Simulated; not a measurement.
## Rb3Sb2Br9: field gradients at two levels of theory

Cell: a Materials Project structure (computed, not necessarily an observed phase), atoms as given.

Space group P-3m1 (No. 164); a = 7.8529, c = 9.7046 Å, γ = 120.00°.

```
site  Wyckoff  site symmetry       x       y       z
 Rb1       1a           -3m.  0.0000  0.0000  0.0000
 Rb2       2d            3m.  0.6667  0.3333  0.6674
  Sb       2d            3m.  0.6667  0.3333  0.1907
 Br6       6i            .m.  0.8313  0.1687  0.3403
Br11       3e          .2/m.  0.5000  0.5000  0.0000
```

One atom of each set is listed.

First run. Method: Kohn–Sham DFT, PBE, plane waves and PAW, scalar-relativistic, 420 eV cutoff, Γ-centred 4×4×3 k-points, Fermi–Dirac smearing 0.02 eV.

```tsv
site	V_zz (10²¹ V/m²)	η
Rb1	0.31	0.00
Rb2	-0.041	0.00
Sb	-3.77	0.00
Br6	30.8	0.01
Br11	27.1	0.04
```

Second run. The same atoms and settings, except that the functional is r2SCAN and the cutoff is 500 eV.

**Question.** Given the first result, estimate the second.

**Answer.** 

```
site    V_zz     η  change of V_zz
 Rb1    0.30  0.00           -0.01
 Rb2  -0.029  0.00           +0.01
  Sb   -4.20  0.00           -0.43
 Br6    30.7  0.01           -0.05
Br11    26.5  0.04           -0.68
```

The largest change of V_zz is on Br11, from 27.1 to 26.5. In per cent, |V_zz| changes by +11 on Sb, -2 to 0 on Br (all sites that start above 0.5).

Without spin–orbit coupling (the program notes it for Rb and Sb) the gradients can shift by some per cent, and by up to a factor of two, as the program warns. With these PAW files V_zz is typically within 2 to 3 % of all-electron values, but misses above 10 % occur on Sb.

Run times: of two timed runs behind this (inputs of 14 atoms), the shorter took 31 s of wall time and the longer 61 s, on one thread of Arm Neoverse V2. Launch command: `dft run input.yaml --threads 1 --pin off --max-ram 2560MiB --backend cpu --events-out ev --progress --plain --runs-dir out`. The hosts were shared with other jobs. The program was a development build.
